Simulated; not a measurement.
## Relaxing FeRh

Level of theory: DFT PBE, scalar-relativistic, plane waves, PAW. (420 eV cutoff, 14×14×14 k-mesh, Gaussian smearing of 0.10 eV, collinear spin)

What was changed in FeCo: Co → Rh on all its sites, cell and atoms relaxed.

Command:

```bash
dft run input.yaml --threads 1 --pin off --max-ram 1331MiB --backend cpu --events-out ev --progress --plain --runs-dir out
```

Input:

```yaml
crystal:
  lattice:
    - [3.010267163, 0.0, 0.0]
    - [0.0, 3.010267163, 0.0]
    - [0.0, 0.0, 3.010267163]
  atoms:
    - { symbol: Fe, position: [0.0, 0.0, 0.0], spin: 3.55 }
    - { symbol: Rh, position: [0.5, 0.5, 0.5], spin: 1.14 }
basis:
  ecutwfc: 420
kpoints:
  mp_grid: { grid: [14, 14, 14] }
hamiltonian:
  xc: pbe
scf:
  occupations: { method: gaussian, width: 0.1 }
output:
  forces: true
  stress: true
  eigenvalues: true
  populations: true
magnetization:
  spin_polarized: true
relax:
  adjacent_minimum: "off"
  f_tol: 0.01
  max_steps: 60
  cell: { stress_tol: 0.1 }
```

F is the free energy. Steps run on the plane waves of an earlier cell, but the last one, and at times one on the way, on a freshly chosen basis, so a repeated geometry can differ a little in energy.

Steps:

```
step F − F(1) (eV) largest force component (eV/Å) V (Å³/atom) P (GPa)
   1         0.0000                           0.000       13.639    -0.41
   2        -0.0001                           0.000       13.603     0.11
   3        -0.0001                           0.000       13.611     0.00
   4        -0.0001                           0.000       13.611     0.00
```

Relaxed structure:

```yaml
crystal:
  lattice:
    - [3.00819, 0.00000, 0.00000]
    - [0.00000, 3.00819, 0.00000]
    - [0.00000, 0.00000, 3.00819]
  atoms:
    - { symbol: Fe, position: [0.00000, 0.00000, 0.00000] }
    - { symbol: Rh, position: [0.50000, 0.50000, 0.50000] }
```

Symmetry: Pm-3m, No. 221, cubic system. The conventional cell has a = 3.008 Å, b = 3.008 Å, c = 3.008 Å, α = 90.00°, β = 90.00°, γ = 90.00°. Fe (site symmetry m-3m) has 8 Rh at 2.61 Å as nearest neighbours. Around Rh (site symmetry m-3m) lie 8 Fe at 2.61 Å.

The run converged. The run took of the order of 70 core-seconds.